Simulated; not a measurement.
The system is GdP.

```xyz
2
Lattice="0.0000 2.8699 2.8699 2.8699 0.0000 2.8699 2.8699 2.8699 0.0000" Properties=species:S:1:pos:R:3 pbc="T T T"
Gd    0.0000    0.0000    0.0000
P     2.8699    2.8699    2.8699
```

The cell comes from a database or a generator and needn't be the stable form of this composition.

Alike in all runs: program unnamed; functional PBE; potentials or basis built-in PAW; cutoff 420 eV (not typed: the program's choice for these potentials); k mesh 8 × 8 × 8; occupations fermi-dirac, width 0.05 eV.

The same cell was started in several ways:

| start | free energy over the lowest (meV/atom) | net moment (μB) | site or absolute moments (μB) | gap |
| --- | --- | --- | --- | --- |
| no spin polarisation | 3861.5 | - | - | none (metal or under the smearing width) |
| collinear spin, random start of up to 5.07 μB | 0.0 | -6.99 | Gd -6.93; P +0.07 | none (metal or under the smearing width) |
| collinear spin, ferromagnetic start of up to 7 μB | 0.0 | 6.99 | Gd +6.93; P -0.07 | none (metal or under the smearing width) |

Allowing spin polarisation gains 3862 meV/atom. A still lower state may exist.

Caveats: without U or exact exchange the f levels are misplaced, which can close gaps and shift moments and volumes; spin-orbit coupling is left out, which moves the levels of the heavy elements (some runs); a cell with one magnetic atom can't hold antiferromagnetic order, which such compounds often take (some runs).

Timing: 3 timed runs behind this (PBE single point; inputs of 2 atoms) needed 3.2 to 7.8 s of wall time each, on 2 threads of Arm Neoverse V1. Launch command: `dft run input.yaml --threads 2 --pin off --max-ram 5632MiB --backend cpu --events-out ev --progress --plain --runs-dir out`. The hosts were shared with other jobs. The program was a development build.
